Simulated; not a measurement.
## Cd2SeS: the effect of functional

Crystal: Cd2SeS.

```
Cd Se S
1.0
     4.29765    0.00000    0.00000
    -2.14883    3.72188    0.00000
     0.00000    0.00000    7.00787
Cd Se S
2 1 1
Direct
  0.33333 0.66667 0.00964
  0.00000 0.00000 0.49023
  0.33333 0.66667 0.62575
  0.00000 0.00000 0.12238
```

The cell comes from a database or a generator and needn't be the stable form of this composition.

Alike in all runs:

```yaml
Program: an electronic-structure code
Task: band structure
Potentials_or_basis: all-electron LAPW, scalar-relativistic
Cutoff: 246 eV (chosen from the basis error)
Basis_error_allowed: 0.002 eV/atom
k_mesh: 7 × 7 × 4
Occupations: fermi-dirac, width 0.05 eV
Spin: no spin polarisation
```

```csv
functional,gap on the mesh (eV),pressure (GPa),largest force (eV/Å)
PBE,0.68,-0.3,0.04
LDA,0.41,-4.8,0.02
PBEsol,0.56,-2.9,0.03
r2SCAN,?,?,?
```

**Question.** What does the run with functional r2SCAN give?

**Answer.** gap on the mesh 1.15 eV; pressure -1.7 GPa; largest force 0.02 eV/Å.

Wall time of the runs with 4 atoms in the input: LDA band structure, 28 s; PBEsol band structure, 30 s; PBE band structure, 33 s; r2SCAN band structure, 37 s. They ran on 2 threads of Intel Xeon Platinum 8488C (Sapphire Rapids). This isn't a like-for-like benchmark. The hosts were shared, and the program was a development build.
